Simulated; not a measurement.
## Gradients around a point defect in Rh2O3 with La replacing Rh

Defect: La replacing Rh, neutral cell, 40 atoms; a supercell of Rh2O3 (corundum type, R-3c) built from a computed structure from the Materials Project (it need not be an observed phase), with the ions relaxed around the defect (PBE).

Space group R3:H (No. 146); a = 10.2864, c = 13.8875 Å, γ = 120.00°.

```csv
site,Wyckoff,site symmetry,x,y,z
La,3a,3.,0.0000,0.0000,0.8887
Rh2,9b,1,0.8328,0.1655,0.5149
Rh5,3a,3.,0.0000,0.0000,0.6598
Rh6,9b,1,0.8370,0.1606,0.3165
Rh9,3a,3.,0.0000,0.0000,0.1487
Rh10,9b,1,0.1652,0.8382,0.4814
Rh13,3a,3.,0.0000,0.0000,0.3490
Rh14,9b,1,0.1637,0.8389,0.6805
O17,9b,1,0.9837,0.8167,0.4163
O18,9b,1,0.4837,0.3184,0.4123
O19,9b,1,0.9847,0.3145,0.4141
O20,9b,1,0.1561,0.1551,0.7519
O29,9b,1,0.0120,0.1738,0.5837
O30,9b,1,0.5500,0.6812,0.5822
O31,9b,1,0.0156,0.6842,0.5825
O32,9b,1,0.8508,0.8540,0.2484
```

One atom of each set is listed; the run and its k-mesh use a cell of 40 atoms with edges of 7.53, 7.53, 7.53 Å.

Method: Kohn–Sham DFT, PBE, plane waves and PAW, scalar-relativistic, 420 eV cutoff, Γ-centred 3×3×3 k-points, Fermi–Dirac smearing 0.01 eV.

V_zz is the principal component of the electric field gradient with the largest magnitude, η = (V_xx − V_yy)/V_zz and C_Q = eQV_zz/h.

Moments used: Q(139La) = 206.0 mb; Q(17O) = -25.58 mb. A dash for C_Q marks nuclei without such a moment.

The last gradient column comes from a run on the pure host: its own cell of 10 atoms at the same lattice, PBE, 6×6×6 k-points, ions relaxed with PBE. Small differences can come from the two k-meshes. Its pressure is 5 GPa.

Q: What gradients do the nuclei at and around the defect feel?

A: The run is not spin-polarised.

```csv
site,atoms alike,distance (Å),V_zz (10²¹ V/m²),η,C_Q (MHz),V_zz (η) in the pure host
La,1,0.00,22.5,0.00,112,Rh 0.12 (0.00)
O30,3,2.19,-10.48,0.58,6.48,-5.29 (0.27)
O20,3,2.48,-10.18,0.52,6.29,-5.29 (0.27)
Rh5,1,3.18,1.10,0.00,–,0.12 (0.00)
Rh10,3,3.20,-1.99,0.37,–,0.12 (0.00)
O18,3,3.20,-5.39,0.27,3.34,-5.29 (0.27)
O17,3,4.96,-4.86,0.28,3.01,-5.29 (0.27)
Rh13,1,6.19,1.08,0.00,–,0.12 (0.00)
```

The nearest sites are listed, then the nearest (where missing) and the farthest of each element: 8 of 16 sites, with |V_zz| up to 6.25 on the others.

Against the pure host, among the host's own atoms, the gradient tensor moves most on O30 at 2.19 Å, by 10.86 along its most changed direction (V_zz from -5.29 to -10.48, now along another axis); on Rh13, the farthest listed (6.19 Å), it moves by 0.96. On O30 and Rh10 the largest value lies along another axis than in the host, so the two V_zz can't be compared directly.

The impurity has 6 O at 2.19–2.48 Å. It stands 0.5 Å off the host's site.

The defect repeats with the cell of 40 atoms, so it feels its images. O17 and Rh13 lie about as near to a second image as to the first, so V_zz and η there (zeros too) aren't those beside a lone defect. The relaxation keeps the site symmetry 3 of the start, so the impurity can move only along its axis; a start off the site could end lower. Without spin–orbit coupling (the program notes it for La and Rh) the gradients can shift by some per cent, and by up to a factor of two as the program warns. With these PAW files V_zz is typically within 2 to 3 % of all-electron values, but misses above 10 % occur on Rh. With a gap of 0.6 eV on this mesh, small gradients can still move by 0.1 × 10²¹ V/m² or more as the k-mesh gets denser. The cell keeps the host's lattice, and with the defect in it the PBE pressure is 12 GPa.

Of two timed runs behind this (inputs of 10 to 40 atoms), the shorter took 24 s of wall time and the longer 21 min, on one thread of Arm Neoverse V1 or Arm Neoverse V2. Launch command: `dft run input.yaml --threads 1 --pin off --max-ram 3072MiB --backend cpu --events-out ev --progress --plain --runs-dir out`. The machines were shared, and the program was a development build.
